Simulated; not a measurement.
# GeP: energy and pressure over a range of volumes

One table from this session's results is given with a row withheld; the runs are named, their logs left out.

Program: an electronic-structure code. Level of theory: DFT PBE, scalar-relativistic. These are calculated values, not measurements.

### The structure to begin with

Symmetry: I4mm, No. 107, tetragonal system. Conventional cell: a = 3.544 Å, b = 3.544 Å, c = 5.581 Å, α = 90.00°, β = 90.00°, γ = 90.00°. Ge (site symmetry 4mm) is surrounded by 5 P at 2.38 to 2.54 Å. P (site symmetry 4mm) has 5 Ge at 2.38 to 2.54 Å as nearest neighbours.

Coordinates:

```xyz
2
Lattice="-1.7720 1.7720 2.7905 1.7720 -1.7720 2.7905 1.7720 1.7720 -2.7905" Properties=species:S:1:pos:R:3 pbc="T T T"
Ge    0.0000    0.0000    0.0000
P     0.0000    0.0000    2.3831
```

The cell is a deposited one (Crystallography Open Database entry 1528443); the temperature and pressure of the measurement aren't taken into account, and nothing was relaxed.

Atoms are numbered in the order of the input: Ge1, P2.

Set-up of the first run:

File input.yaml:

```yaml
crystal:
  lattice:
    - [-1.7361343008, 1.7361343008, 2.7340196198]
    - [1.7361343008, -1.7361343008, 2.7340196198]
    - [1.7361343008, 1.7361343008, -2.7340196198]
  atoms:
    - { symbol: Ge, position: [0.0, 0.0, 0.0] }
    - { symbol: P, position: [0.427, 0.427, 0.0] }
kpoints:
  mp_grid: { grid: [13, 13, 13] }
scf:
  occupations: { method: fermi_dirac, width: 0.05 }
hamiltonian:
  xc: pbe
  pseudopotentials: { kind: all_electron, lapw: { basis_error: 0.00025 } }
output:
  forces: true
  stress: true
  eigenvalues: true
```

Steps of the session up to this table: Volume × 0.9405, LAPW; Volume × 0.9405, PAW; Volume × 0.9405, crystal datasets; Volume × 0.97, LAPW; Volume × 0.97, PAW; Volume × 1.03, LAPW; Volume × 1.03, PAW; Volume × 1.06, LAPW; Volume × 1.06, PAW; Volume × 1.06, crystal datasets.

One table of the session follows, with a row left open; its other results are not shown here.

It belongs to the step «The equation of state». 

| method | volume (Å³/atom) | pressure (GPa) | largest force (eV/Å) |
| --- | --- | --- | --- |
| LAPW | 16.482 | 10.01 | 0.167 |
| LAPW | 16.999 | 6.27 | 0.072 |
| LAPW | 17.524 | 3.09 | 0.016 |
| LAPW | 18.050 | 0.42 | 0.097 |
| LAPW | 18.576 | -1.89 | 0.169 |
| PAW | 16.482 | 10.00 | 0.170 |
| PAW | 16.999 | ? | ? |
| PAW | 17.524 | 3.07 | 0.013 |
| PAW | 18.050 | 0.41 | 0.095 |
| PAW | 18.576 | -1.90 | 0.167 |
| crystal datasets | 16.482 | 10.01 | 0.167 |
| crystal datasets | 17.524 | 3.09 | 0.016 |
| crystal datasets | 18.576 | -1.89 | 0.169 |

**Question.** Estimate the row for PAW, 16.999.

The run gave: pressure (GPa): 6.26; largest force (eV/Å): 0.075. In the column «pressure (GPa)» it lies between crystal datasets, 17.524 (3.09) and LAPW, 16.999 (6.27).

Limits of these values: Shape and positions are held, so a fully relaxed modulus can be lower. Warnings in the runs' records: crystal datasets made.

Cost: 13 timed runs behind this (inputs of 2 atoms) took 7.9 to 73 s of wall time each (median 20 s), on one thread (processor not recorded). The program was a development build.
